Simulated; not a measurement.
A crystal relaxed with r2SCAN in a PAW code has space group R-3:H (No. 148) and a = 7.407 Å, c = 7.383 Å.

| atom | site | x | y | z |
| --- | --- | --- | --- | --- |
| Ba | 3a | 0.0000 | 0.0000 | 0.0000 |
| Xx | 3b | 0.0000 | 0.0000 | 0.5000 |
| F | 18f | 0.9330 | 0.7654 | 0.3343 |

With r2SCAN the valence top lies at Γ–F (0.08 of the way from Γ) and the conduction bottom at Γ, 6.380 eV higher; the smallest vertical gap, at Γ, is 6.381 eV. Least and direct gap differ so little that the kind isn't settled. With HSE06 the valence top lies at L and the conduction bottom at Γ, 7.84 eV higher; the smallest vertical gap, at Γ, is 7.85 eV. Least and direct gap differ so little that the kind isn't settled. Meshes: r2SCAN 6×6×6, HSE06 4×4×4. r2SCAN's ε∞ is 2.3 along x and y, 2.4 along z.

**Question.** Which element is Xx?
A. Pb
B. Ge
C. Si
D. Sn

**Answer.** D. Xx is Sn: BaSnF6 (R-3) from a database structure. Around Ba lie 12 F at 2.80–2.92 Å; around Sn lie 6 F at 1.97 Å; around F lie 1 Sn at 1.97 Å and 2 Ba at 2.80–2.92 Å.

(Simulation; spin polarisation is off.)

The runs are scalar-relativistic, without spin-orbit coupling.

Where an edge lies off the special points, it is a point of the mesh or the k point where a search put PBE's edge or least direct gap, reused for the other functionals, whose own edges may lie a little apart.

The meshes of the hybrids are coarse, so their gaps aren't converged to the digits shown.

Time and hardware: 7 timed runs behind this (inputs of 8 atoms) needed 4.6 to 79 s of wall time each (median 61 s), on 4 threads of Arm Neoverse V2. Among them: PBE band structure, 4.6 s; r2SCAN single point, 7.1 s; PBE relaxation, 32 s; HSE06 single point, 75 s; r2SCAN relaxation, 76 s. Each time covers all that its run computed. The hosts were shared with other jobs. The program was a development build.
